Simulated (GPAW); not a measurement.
# TiAu (P-6m2) in GPAW: notebook

Aim: see how the results for TiAu move with the level of theory and the settings. Levels: PBE, LDA. Tasks: single point.

All numbers are computed with GPAW 26.7.0; they aren't measurements. Logs are shortened: lines on timing, memory, paths and dates and some standing lists are left out, and cuts for length are marked. The log counts tension as positive stress, the text compression.

## 1. The structure

It takes space group P-6m2 (No. 187, hexagonal). Conventional cell: a = 2.986 Å, b = 2.986 Å, c = 4.554 Å, α = 90.00°, β = 90.00°, γ = 120.00°. Au (site symmetry -6m2) is surrounded by 6 Ti at 2.86 Å and 6 Au at 2.99 Å. Ti (site symmetry -6m2) is surrounded by 6 Au at 2.86 Å and 6 Ti at 2.99 Å.

Measurements of this composition are mostly on another form, of space group No. 51.

## 2. Single point, PBE

run.py

```python
from ase.dft.bandgap import bandgap
from ase.io import read, write
from ase.units import GPa
from gpaw import GPAW, PW

atoms = read('POSCAR')

calc = GPAW(mode=PW(500),
            xc='PBE',
            kpts={'size': (8, 8, 5), 'gamma': True},
            occupations={'name': 'fermi-dirac', 'width': 0.05},
            nbands=24,
            maxiter=120,
            txt='gpaw.txt')
atoms.calc = calc
energy = atoms.get_potential_energy()
forces = atoms.get_forces()
stress = atoms.get_stress()
calc.write('gs.gpw')
write('result.traj', atoms)
print(f'Energy: {energy:.6f} eV')
print('Forces (eV/A):')
print(forces.round(4))
print('Stress (GPa):', (stress / GPa).round(3))
print('Fermi level:', round(calc.get_fermi_level(), 4), 'eV')
print(f'Gap: {bandgap(calc)[0]:.4f} eV, direct: {bandgap(calc, direct=True)[0]:.4f} eV')
```

POSCAR

```
TiAu
1.0
    2.9864759274      0.0000000000      0.0000000000
   -1.4932379637      2.5863640209      0.0000000000
    0.0000000000      0.0000000000      4.5540180000
Au Ti
1 1
Direct
    0.3333333333      0.6666666667      0.5000000000
    0.0000000000      0.0000000000      0.0000000000
```

Potentials or basis: GPAW PAW data sets (gpaw-data 1.2.1), pw.

Command:

```sh
OMP_NUM_THREADS=1 python run.py
```

gpaw.txt:

```text
__  _  _
 | _ |_)|_||  |
 |__||  | ||/\| - 26.7.0

Input parameters:
  mode=PW(ecut=500.0),
  kpts=MonkhorstPack(size=(8, 8, 5), gamma=True),
  maxiter=120,
  nbands=24,
  occupations=Occupations(name='fermi-dirac', width=0.05),
  xc=XC(name='PBE')

Diagonalizing LCAO Hamiltonian
Converting LCAO to pw mode

         Au

       Ti

Atoms  # Å, Bohr magnetons
|   | symbol |         x |        y |        z |    initial magnetic moments |
|---|--------|-----------|----------|----------|-----------------------------|
| 0 |     Au | -0.000000 | 1.724243 | 2.277009 | ( 0.0000,  0.0000,  0.0000) |
| 1 |     Ti |  0.000000 | 0.000000 | 0.000000 | ( 0.0000,  0.0000,  0.0000) |

Unit cell  # Å
| periodic |         x |        y |        z |  lengths |     angles |
|----------|-----------|----------|----------|----------|------------|
|      yes |  2.986476 | 0.000000 | 0.000000 | 2.986476 |  90.000000 |
|      yes | -1.493238 | 2.586364 | 0.000000 | 2.986476 |  90.000000 |
|      yes |  0.000000 | 0.000000 | 4.554018 | 4.554018 | 120.000000 |

Number of symmetries: 12
Symmetry operations  # r_c * U_cc + t_c -> r_c
|    | kind |            matrix            |
|----|------|------------------------------|
|  0 |  σ   |  1, 1, 0,  0,-1, 0,  0, 0, 1 |
|  1 |  C2  |  1, 1, 0,  0,-1, 0,  0, 0,-1 |
|  2 |  E   |  1, 0, 0,  0, 1, 0,  0, 0, 1 |
|  3 |  σ   |  1, 0, 0,  0, 1, 0,  0, 0,-1 |
|  4 |  C3  |  0, 1, 0, -1,-1, 0,  0, 0, 1 |
|  5 |  S3  |  0, 1, 0, -1,-1, 0,  0, 0,-1 |
|  6 |  σ   |  0,-1, 0, -1, 0, 0,  0, 0, 1 |
|  7 |  C2  |  0,-1, 0, -1, 0, 0,  0, 0,-1 |
|  8 |  σ   | -1, 0, 0,  1, 1, 0,  0, 0, 1 |
|  9 |  C2  | -1, 0, 0,  1, 1, 0,  0, 0,-1 |
| 10 |  C3  | -1,-1, 0,  1, 0, 0,  0, 0, 1 |
| 11 |  S3  | -1,-1, 0,  1, 0, 0,  0, 0,-1 |

BZ-sampling:
  Number of BZ points: 320
  Number of IBZ points: 30

  Monkhorst-Pack size: [8, 8, 5]
  Monkhorst-Pack shift: [0.0625, 0.0625, 0.0]

K-points  # in reciprocal-cell coordinates
|     |                                coordinates |     weight |
|-----|--------------------------------------------|------------|
|   0 | (  0.00000000,   0.00000000,   0.00000000) | 0.00312500 |
|   1 | (  0.00000000,   0.00000000,   0.20000000) | 0.00625000 |
|   2 | (  0.00000000,   0.00000000,   0.40000000) | 0.00625000 |
|   3 | (  0.12500000,   0.00000000,   0.00000000) | 0.01875000 |
|   4 | (  0.12500000,   0.00000000,   0.20000000) | 0.03750000 |
|   5 | (  0.12500000,   0.00000000,   0.40000000) | 0.03750000 |
|   6 | (  0.25000000,  -0.12500000,   0.00000000) | 0.01875000 |
|   7 | (  0.25000000,  -0.12500000,   0.20000000) | 0.03750000 |
|   8 | (  0.25000000,  -0.12500000,   0.40000000) | 0.03750000 |
|   9 | (  0.25000000,   0.00000000,   0.00000000) | 0.01875000 |
| ... |                                            |            |
|  29 | (  0.50000000,   0.50000000,   0.40000000) | 0.01875000 |

Plane wave coefficients: 912
Cutoff: 500.0 eV

Spin-components: 1 (collinear spins)
Bands:           24
Projectors:      12
Spin-degeneracy: 2
Datatype:        complex128

Parallelization:
  kpt:    1
  domain: 1
  band:   1

Density:
  Valence electrons: 23.0
  Components: 1
  Grid points: [16 16 24]
  Charge: 0.0  # |e|

Potential:
  Grid points: [16 16 24]

species:
  Au:
    name:    Gold
    Z:       79.0
    valence: 11
    core:    68
    charge:  0.0  # [|e|]
    compensation charges:
      type: gauss
      rc: 0.42  # [Å]
      lmax: 2
    cutoffs:
      filter: 2.33  # [Å]
      core: 2.81  # [Å]
    projectors
    | kind |    occ | energy [eV] | rcut [Å] |
    |------|--------|-------------|----------|
    |   6s |  1.000 |      -5.728 |    1.323 |
    |   6p |  0.000 |      -0.775 |    1.323 |
    |   5d | 10.000 |      -6.891 |    1.323 |
    |    s |        |      21.484 |    1.323 |
    |    p |        |      26.436 |    1.323 |
    |    d |        |      20.321 |    1.323 |

    Using partial waves for Au as LCAO basis

  Ti:
    name:    Titanium
    Z:       22.0
    valence: 12
    core:    10
    charge:  0.0  # [|e|]
    compensation charges:
      type: gauss
      rc: 0.38  # [Å]
      lmax: 2
    cutoffs:
      filter: 2.23  # [Å]
      core: 1.02  # [Å]
    projectors
    | kind |    occ | energy [eV] | rcut [Å] |
    |------|--------|-------------|----------|
    |   3s |  2.000 |     -62.623 |    1.270 |
    |   4s |  2.000 |      -4.466 |    1.270 |
    |   3p |  6.000 |     -38.862 |    1.058 |
    |   4p |  0.000 |      -1.466 |    1.058 |
    |   3d |  2.000 |      -4.258 |    1.058 |
    |    d |        |      22.953 |    1.058 |

    Using partial waves for Ti as LCAO basis

Reference energy: -539822.285391  # eV

eigensolver:
  PPCG
  Converge bands: occupied
  niter=2

density mixing:
  MSR1-Mixer
  Pratt-step length: 0.05
  Maximum mixing coefficient: 0.75
  Old densities: 10
  SVD Regularization: 0.005
  Good broyden scale: 1.0
  Trust region scale: 1.0
  Backstep threshold: 4.0
  History deletion threshold: 6.0
  Fourier metric: weight=20.0, sigma=0.015

occupation numbers:
  Fermi-Dirac:
    width: 0.0500  # eV

poisson solver:
  ecut: 4000.0  # eV

xc functional:
  name: PBE with 2 nearest neighbor stencil

convergence criteria:
- Maximum [total energy] change in last 3 cyles: 0.0005 eV / valence electron
- Maximum integral of absolute [dens]ity change: 0.0001 electrons / valence electron
- Maximum integral of absolute [eigenst]ate change: 4e-08 eV^2 / valence electron
maximum number of iterations: 120

SCF iterations
|iter     | |      energy | eigst |  dens |
|---------|-|-------------|-------|-------|
|iter:   1| |  -12.482965 | -0.10 |       |
|iter:   2| |  -11.067417 | -2.19 | -0.84 |
|iter:   3| |  -10.403686 | -2.25 | -1.08 |
|iter:   4| |  -10.123611 | -2.08 | -1.31 |
|iter:   5| |  -10.114040 | -3.64 | -1.93 |
|iter:   6| |  -10.110807 | -3.25 | -2.15 |
|iter:   7| |  -10.109462c| -4.83 | -2.48 |
|iter:   8| |  -10.109267c| -5.48 | -2.92 |
|iter:   9| |  -10.109267c| -6.42 | -3.60 |
|iter:  10| |  -10.109266c| -7.89c| -4.37c|

Converged in 10 steps
Energy contributions relative to reference atoms: (reference = -539822.285391)

Energy contributions:
  Kinetic:         -10.121014
  Coulomb:           7.418853
  Zero:              0.160647
  External:          0.000000
  Xc:               -7.552078
  Entropy:          -0.031349
  Spinorbit:         0.000000
  ----------------------------
  Free energy:     -10.124941
  Extrapolated:    -10.109266

dipole moment: (-7.779995, -6.470699, -14.476888)  # |e|*Ang

Fermi level: 9.186
Eigenvalues  # (at kpt = [0.000, 0.000, 0.000])
| band index |      eig [eV] | occ [0-2] |
|------------|---------------|-----------|
|          0 |       -47.844 |     2.000 |
|        ... |               |           |
|          3 |       -23.835 |     2.000 |
|          4 |         0.630 |     2.000 |
|          5 |         3.110 |     2.000 |
|          6 |         4.484 |     2.000 |
|          7 |         4.484 |     2.000 |
|          8 |         5.431 |     2.000 |
[... 8 lines left out ...]
|         17 |        23.531 |     0.000 |
|         18 |        26.333 |     0.000 |
|        ... |               |           |
|         23 |        29.405 |     0.000 |

No gap
No difference between direct/indirect transitions

Forces  # eV/Ang
|        x |        y |       z |
|----------|----------|---------|
| -0.00000 |  0.00000 | 0.00000 |  # Au   0
|  0.00000 | -0.00000 | 0.00000 |  # Ti   1

Stress tensor  # eV/Ang^3
|        x |        y |        z |
|----------|----------|----------|
| 0.002718 | 0.000000 | 0.000000 |
| 0.000000 | 0.002718 | 0.000000 |
| 0.000000 | 0.000000 | 0.006324 |

# Writing to gs.gpw (mode='')
```

stdout:

```text
Energy: -10.109266 eV
Forces (eV/A):
[[-0.  0.  0.]
 [ 0. -0.  0.]]
Stress (GPa): [0.436 0.436 1.013 0.    0.    0.   ]
Fermi level: 9.1861 eV
Gap: 0.0000 eV, direct: 0.0000 eV
```

Run time: 13 s. Hardware: 1 thread of Arm Neoverse V1, shared host; peak memory 0.15 GiB.

What came out:

| Item | Value |
| --- | --- |
| Free energy | -10.1249 eV |
| Pressure | -0.6 GPa |
| Band gap on the k mesh | none (metal or under the smearing width) |

Stress tensor (GPa, compression positive):
```
-0.44  0.00  0.00
 0.00 -0.44  0.00
 0.00  0.00 -1.01
```

Caveat: with these Cu and Au data sets, volumes or pressures lay over 1.5 % or 2 GPa off other programs in two to four cells of ten; the cutoff is short for stress and forces, so pressures can be off by a GPa or more. The run has no spin-orbit coupling, so splittings on Au are missing.

## 3. Single point, LDA

run.py: that of step 2 with these lines changed.

```diff
@@ -5,6 +5,6 @@
 
-atoms = read('POSCAR')
+atoms = read('TiAu.cif')
 
-calc = GPAW(mode=PW(500),
-            xc='PBE',
+calc = GPAW(mode=PW(450),
+            xc='LDA',
             kpts={'size': (8, 8, 5), 'gamma': True},
```

TiAu.cif

```cif
data_TiAu
_cell_length_a 2.98647593
_cell_length_b 2.98647593
_cell_length_c 4.55401800
_cell_angle_alpha 90.00000000
_cell_angle_beta 90.00000000
_cell_angle_gamma 120.00000000
_space_group_name_H-M_alt 'P-6m2'
_space_group_name_Hall 'P -6 2'
_space_group_IT_number 187
loop_
_space_group_symop_operation_xyz
'x,y,z'
'-x+y,-x,-z'
'-y,x-y,z'
'x,y,-z'
'-x+y,-x,z'
'-y,x-y,-z'
'-y,-x,-z'
'x,x-y,z'
'-x+y,y,-z'
'-y,-x,z'
'x,x-y,-z'
'-x+y,y,z'
loop_
_atom_site_label
_atom_site_type_symbol
_atom_site_symmetry_multiplicity
_atom_site_Wyckoff_symbol
_atom_site_fract_x
_atom_site_fract_y
_atom_site_fract_z
_atom_site_occupancy
Au1 Au 1 b 0.0000000000 0.0000000000 0.5000000000 1
Ti1 Ti 1 e 0.6666666667 0.3333333333 0.0000000000 1
```

Potentials or basis: the program's PAW data sets (release 1.2.1) made for this functional, pw.

Command:

```sh
OMP_NUM_THREADS=1 python run.py
```

Run time: 12 s. Hardware: 1 thread of Arm Neoverse V1, shared host; peak memory 0.14 GiB.

Results (log left out):

```
Free energy            : -12.1124 eV
Pressure               : -11.0 GPa
Band gap on the k mesh : none (metal or under the smearing width)
```

Stress tensor (GPa, compression positive):
```
-10.46   0.00   0.00
  0.00 -10.46   0.00
  0.00   0.00 -12.02
```

Levels at points of the mesh, in eV from the Fermi level:
| k point | band 9 | band 10 | band 11 | band 12 | band 13 | band 14 | band 15 | band 16 |
| --- | --- | --- | --- | --- | --- | --- | --- | --- |
| (0.00, 0.00, 0.00) | -3.73 | -3.73 | -0.94 | 0.14 | 0.80 | 0.80 | 2.19 | 2.19 |
| (0.50, 0.50, 0.00) | -2.56 | -2.20 | -0.66 | -0.43 | 0.64 | 2.21 | 3.09 | 4.13 |

Caveat: with these Cu and Au data sets, volumes or pressures lay over 1.5 % or 2 GPa off other programs in two to four cells of ten; the cutoff is short for stress and forces, so pressures can be off by a GPa or more. Spin-orbit coupling is left out, which matters for the levels of Au.
